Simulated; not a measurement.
Input and output for PtRh: DFT, PBE, all-electron PAW with datasets made for the crystal, scalar-relativistic. This run: the undistorted cell.

The cell is Materials Project entry mp-1219734, used as a structure alone.

Command: `dft run input.yaml --threads 1 --pin off --max-ram 2048MiB --backend cpu --events-out ev --progress --plain --runs-dir out` It took 31 s on 1 thread of Arm Neoverse V1, on a shared host, peak memory 0.78 GiB.

```yaml
crystal:
  lattice:
    - [1.370260657, 0.7911203592, 4.4762400203]
    - [-1.370260657, 0.7911203592, 4.4762400203]
    - [0.0, -1.5822407184, 4.4762400203]
  atoms:
    - { symbol: Rh, position: [0.5, 0.5, 0.5] }
    - { symbol: Pt, position: [0.0, 0.0, 0.0] }
kpoints:
  mp_grid: { grid: [13, 13, 13] }
scf:
  occupations: { method: fermi_dirac, width: 0.05 }
hamiltonian:
  xc: pbe
  pseudopotentials: { kind: all_electron, datasets: crystal }
output:
  forces: true
  stress: true
  eigenvalues: true
  efg: { contact_densities: true }
```

Output:

```
basis.fft_grid_basis auto: the FFT boxes are laid along the combinations [[1, 0, -1], [0, 1, -1], [0, 0, 1]] of the cell's own vectors, 2.741, 2.741 and 4.748 Å long. The dense box has 15×15×27 points. Along the cell's own vectors, as sized, it would have 27×27×27, 3.24 times as many. Of the 12 symmetry operations that the crystal satisfies within crystal.symmetry.tolerance (time reversal apart; of a slab, those that keep its plane) the dense box along the cell's own vectors carries 12, and the one as laid loses 8 of those. basis.fft_grid_basis: typed keeps the cell's own vectors: state it where this run's energies or levels are differenced outside the engine with another run's, or held beside a run that keeps those vectors.
hamiltonian.pseudopotentials.datasets: crystal makes datasets for this crystal and solves the spheres of its atoms anew in each pass: cutoff 280.0 eV, the density's 1120.0 eV; for an error of 0.50 meV an atom under PBE, 1.0 meV for the cell; an energy difference from a run of another recipe may be off by several times the error for the cell, under r2SCAN by more, where some 0.1 meV an atom stays at smaller errors; Rh in spheres of 1.365 Å, 9 of its electrons in bands, 8 on its site; Pt in spheres of 1.365 Å, 10 of its electrons in bands, 8 on its site; only band paths and densities of states list, in semicore columns, the levels of the semicore shells that are solved separately: 4s of Rh, 4p of Rh, 5s of Pt, 5p of Pt
Rh, Pt: output.efg is read without spin–orbit coupling, which moves field gradients at and beside such atoms by some per cent and up to a factor of two; PAW files take it under magnetization.noncollinear and magnetization.spin_orbit
Engine: dft
Pseudopotentials: kind: all_electron
Pseudopotential: Rh, paw, valence charge 17, recommended cutoff 280 eV (normal), crystal/all_electron/pbe/scalar/gaussian/Rh, Koelling and Harmon's equation, gaussian nucleus
Pseudopotential: Pt, paw, valence charge 18, recommended cutoff 280 eV (normal), crystal/all_electron/pbe/scalar/gaussian/Pt, Koelling and Harmon's equation, gaussian nucleus
Functional definition: PBE
  parameter kappa = 0.804
  parameter beta = 0.06672455060314922
  exchange = pbe_x(kappa = kappa, mu = beta*pi^2/3)
  correlation = pbe_c(beta = beta)
Crystal: 2 atoms, lattice volume = 29.115 Å³
Basis set: ecut = 280 eV, 325 PW (Γ), FFT grids on a1−a3, a2−a3, a3, exchange–correlation on 30×30×54 points (8 copies of the dense FFT grid, shifted against one another)
Bands: 14, of which v1, the nominal top of the filled ones, is band 10 counted from 1 (9 counted from 0)
Symmetry: 12 space group operations
Space group: R-3m (ITA 166), of the structure as read, at distance tolerance 3.1e-5 Å
k-points: 231 of 2197
Non-local potential: Rh, projectors of the file, l = 0: 1, l = 1: 1, l = 2: 2
Non-local potential: Pt, projectors of the file, l = 0: 1, l = 1: 1, l = 2: 2
PAW form: soft (Blöchl's): semilocal exchange-correlation on the pseudo side does not see the compensation charge
PAW one-centre angular grid: Rh, 590 points (default); XC on its mesh's 1877 points in the sphere
PAW one-centre angular grid: Pt, 590 points (default); XC on its mesh's 1813 points in the sphere
Initial density: superposition of atomic densities (neutral atoms: chi_scale 0, normalization atom)
Initial wavefunctions: pseudopotential atomic-orbital guess
Functional: x = pbe(κ = 0.804, μ = 0.2195149727645171), c = pbe(β = 0.06672455060314922)
iter 1 solved again at ethr=3.23e-2 eV; its pass at ethr=1.00e-1 eV (dr2=6.14e0 eV) is discarded
SCF iter   1: F=—  HF=-631145.807990 eV  |F-HF|=—  |Δ(HF+E_count)|=         —  Δρ=1.29e-1  dr2=6.17e0  ethr=3.23e-2  ⟨swp⟩=2.1  Hψ=17784  notcnv=0
preconditioner: auto → none  [metal: Δε(μ)=0.009 eV  Ē_g=9.075 eV  σ=0.050 eV  W_gap=0.05  n_scr=2 (ndim 8)  ℏωp=30.0 eV  f_vac=0.000  D(μ)=3.00/eV (n_scr^D=36)  sad-step TF]
SCF iter   2: F=—  HF=-631144.993634 eV  |F-HF|=—  |Δ(HF+E_count)|=   8.14e-1  Δρ=6.66e-2  dr2=1.26e0  ethr=3.23e-2  ⟨swp⟩=2.5  Hψ=6575  notcnv=0  defer=1
SCF iter   3: F=—  HF=-631145.884386 eV  |F-HF|=—  |Δ(HF+E_count)|=   8.91e-1  Δρ=1.61e-1  dr2=1.59e1  ethr=6.64e-3  ⟨swp⟩=3.8  Hψ=9711  notcnv=0  defer=21  recentre
SCF iter   4: F=—  HF=-631144.656113 eV  |F-HF|=—  |Δ(HF+E_count)|=    1.23e0  Δρ=5.13e-2  dr2=1.44e0  ethr=6.64e-3  ⟨swp⟩=3.8  Hψ=8717  notcnv=0  defer=15
iter 5 solved again at ethr=1.49e-4 eV; its pass at ethr=6.64e-3 eV (dr2=2.83e-2 eV) is discarded
SCF iter   5: F=—  HF=-631144.634041 eV  |F-HF|=—  |Δ(HF+E_count)|=   2.21e-2  Δρ=7.90e-3  dr2=2.78e-2  ethr=1.49e-4  ⟨swp⟩=2.3  Hψ=15005  notcnv=0  defer=13
SCF iter   6: F=—  HF=-631144.629736 eV  |F-HF|=—  |Δ(HF+E_count)|=   4.31e-3  Δρ=2.01e-3  dr2=1.08e-3  ethr=1.46e-4  ⟨swp⟩=2.3  Hψ=6191  notcnv=0  defer=5
SCF iter   7: F=—  HF=-631144.630678 eV  |F-HF|=—  |Δ(HF+E_count)|=   9.42e-4  Δρ=1.55e-3  dr2=7.58e-4  ethr=5.67e-6  ⟨swp⟩=2.0  Hψ=5714  notcnv=0  defer=1
SCF iter   8: F=—  HF=-631144.630595 eV  |F-HF|=—  |Δ(HF+E_count)|=   8.33e-5  Δρ=5.08e-4  dr2=9.10e-5  ethr=3.99e-6  ⟨swp⟩=2.0  Hψ=7464  notcnv=0  defer=1
SCF iter   9: F=—  HF=-631144.630581 eV  |F-HF|=—  |Δ(HF+E_count)|=   1.38e-5  Δρ=1.69e-4  dr2=4.68e-6  ethr=4.79e-7  ⟨swp⟩=2.0  Hψ=5659  notcnv=0
SCF iter  10: F=—  HF=-631144.630579 eV  |F-HF|=—  |Δ(HF+E_count)|=   1.51e-6  Δρ=5.65e-5  dr2=1.90e-6  ethr=2.46e-8  ⟨swp⟩=2.2  Hψ=5699  notcnv=0
SCF iter  11: F=-631144.630579 eV  HF=-631144.630579 eV  |F-HF|=2.56e-9  |Δ(HF+E_count)|=   1.74e-7  Δρ=3.15e-6  dr2=3.03e-9  ethr=1.00e-8  ⟨swp⟩=2.0  Hψ=5656  notcnv=0
SCF 1 converged in 11 iterations: F = -631144.630586 eV  dr2 = 3.03e-9
  Residual-converged pass: ⟨swp⟩=3.5  Hψ=7897  notcnv=0  max |occ|·‖R‖ = 5.3e-6 eV (tolerance 5.3e-6 eV)  dr2=2.29e-9  dr2_onsite=1.80e-9  max |Δocc| = 3.2e-9
  greatest PAW one-centre occupation: 0.808 electrons in one spin orbital (limit 2), on the Pt atom at site 1 (counted from 0), in its partial waves of l = 2
SCF converged after 11 iterations
Free energy (F): -631144.630586 eV
Harris-Foulkes:  -631144.630586 eV  (|F-HF|=2.56e-9)
Internal energy: -631144.603134 eV  (E = F + TS)
E sigma→0 (E₀):  -631144.616860 eV
Entropy (-TS):   -0.027452 eV (-13.726 meV/atom)
Past the cutoff: the bands carry plane waves up to 1.75 times it, of which those up to 1.5 times it add -0.000340 eV an atom, each by itself; the spheres take 0.000245 eV an atom off the energy for waves past 1.75 times it
By the cutoff:   a pressure is off by up to 0.009 GPa (1.2 times the spheres' own share and the shells' term, over an atom's volume, and 0.004 GPa: a bound that held against runs at twice the plane waves)
Past the cutoffs: a stress includes 0.0067 GPa for waves and charges beyond them, in addition to the slope of what the spheres take
In the spheres:  the bands' charges fall short by 4.7e-8 e at most (sound up to 1e-3), those of shells solved beside the bands by 5.6e-7 e (sound up to 5e-4)
Fermi energy:    26.579014 eV
--- Per-component energies (eV) ---
  E_band       = 439.483335
  E_kinetic    = 320.912612
  E_local      = -1951.484535  (includes V_loc(G=0)·N_el)
  E_nonlocal   = 344.376796
  E_hartree    = 1130.338596
  E_xc         = -164.763461
  E_vxc        = -185.009550  (∫ρ·V_xc dr)
  E_paw        = -635360.760208  (= ΣΔE_a)
  E_vpaw       = -10104.825964  (= ΣTr[D̂ρ^β])
  E_ewald      = -5218.060378
  E_smearing   = -0.027452  (= −TS)
  E_closure    = 9754.837444  (closes the sum)
  Σ components = -631144.630586   (vs F -631144.630586, Δ=0.00e0)
  The terms above E_closure are by the made datasets' own strengths, without shells solved beside the bands.
--- Forces (eV/Å), atoms counted from 1 ---
  atom   1  Rh     0.00000000     0.00000000     0.00000000
  atom   2  Pt     0.00000000    -0.00000000     0.00000000
  max |Σ_I F_I| component: 1.05e-29 eV/Å
--- Stress (GPa, compression-positive) ---
        5.420763      -0.000000       0.000000
       -0.000000       5.420763      -0.000000
        0.000000      -0.000000       5.033594
  P = ⅓ Tr σ = 5.2917 GPa (52.917 kbar)
  It holds what live shells' own plane waves past their cutoff add
--- PAW observables at the nuclei: V_zz in 10²¹ V/m², potentials from the cell's mean, atoms counted from 1 ---
  atom   1  Rh V_zz =    -2.531481   η = 0.0000   by run symmetry: allowed
            electrostatic potential = -7031.883868 V   contact ρ = 789906.636726 e/Å³
  atom   2  Pt V_zz =    +3.680102   η = 0.0000   by run symmetry: allowed
            electrostatic potential = -16126.689833 V   contact ρ = 12077602.480784 e/Å³
--- Band table (eV; the first three rows and the last of 231) ---
  k-point 0: bands = ["17.1093", "19.9858", "22.6383", "22.6383", "23.2237", "23.4042", "23.4042", "25.2574", "25.2574", "26.6054", "26.8618", "26.8618", "33.7283"]
  k-point 1: bands = ["17.3347", "20.1522", "22.5105", "22.7901", "23.2355", "23.3290", "23.4939", "25.0863", "25.2949", "25.4499", "26.7892", "28.2633", "33.7171"]
  k-point 2: bands = ["17.9751", "20.6008", "22.2026", "22.8324", "23.2124", "23.5526", "23.7358", "24.3066", "24.9022", "25.4382", "26.5923", "29.8207", "33.8076"]
  k-point 230: bands = ["18.4294", "20.6616", "22.2821", "22.6139", "23.0659", "23.2111", "23.9826", "24.1691", "24.8360", "25.0831", "25.8812", "26.0917", "40.4796"]
```

Spin–orbit coupling is left out, which matters for the heavy atoms.
